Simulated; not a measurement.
O-17 NMR of the central transition in Li2H6PtO6

Cell: a Materials Project structure (computed, not necessarily an observed phase), atoms as given.

Space group P-31m (No. 162); a = 5.5547, c = 4.5244 Å, γ = 120.00°.

| site | Wyckoff | site symmetry | x | y | z |
| --- | --- | --- | --- | --- | --- |
| Li | 2c | 3.2 | 0.6667 | 0.3333 | 0.0000 |
| H | 6k | ..m | 0.3024 | 0.3024 | 0.4383 |
| Pt | 1a | -3.m | 0.0000 | 0.0000 | 0.0000 |
| O | 6k | ..m | 0.3199 | 0.3199 | 0.2235 |

One atom of each set is listed.

Method: Kohn–Sham DFT, r2SCAN, plane waves and PAW, scalar-relativistic, 500 eV cutoff, Γ-centred 4×4×5 k-points, Fermi–Dirac smearing 0.02 eV.

O-17 has I = 5/2 and Q = -25.58 mb (Pyykkö 2018); at 9.4 T its Larmor frequency is ν₀ = 54.3 MHz. Only the quadrupole interaction is simulated: positions count from each site's isotropic chemical shift, and shift anisotropy, dipolar and J coupling are left out.

Question: Simulate the second-order pattern (static powder, Gaussian broadening 4 kHz) of site O (1 H at 0.98 Å, 1 Pt at 2.04 Å, 2 Li at 2.14 Å).

Answer: The calculation gives C_Q = 8.95 MHz and η = 0.76, so ν_Q = 1.34 MHz and the centre of gravity lies at -195 ppm (-10.6 kHz).

(offset (kHz), height): (-56.93, 0), (-54.10, 5), (-51.26, 23), (-48.42, 34), (-45.59, 36), (-42.75, 37), (-39.91, 38), (-37.08, 40), (-34.24, 42), (-31.41, 44), (-28.57, 46), (-25.73, 48), (-22.90, 52), (-20.06, 55), (-17.23, 60), (-14.39, 66), (-11.55, 76), (-8.72, 93), (-5.88, 100), (-3.05, 90), (-0.21, 88), (2.63, 92), (5.46, 98), (8.30, 79), (11.13, 48), (13.97, 38), (16.81, 35), (19.64, 33), (22.48, 30), (25.31, 20), (28.15, 4), (30.99, 0)

At this cell the principal stresses reach 6 GPa in size with r2SCAN, which can matter for small gradients. The largest force is 0.6 eV/Å, so the atoms aren't at the calculated equilibrium and relaxing them would move these values. Without spin–orbit coupling the gradients at and beside Pt can be off by some per cent, at some sites by more.

Hardware: 1 thread of Arm Neoverse V1 (aarch64; 8 cores open to the job, memory cap 2.5 GiB, no GPU), a shared host with a load of 0.7 a core. Wall time 22 s, CPU time 22 s, peak memory 0.75 GiB.
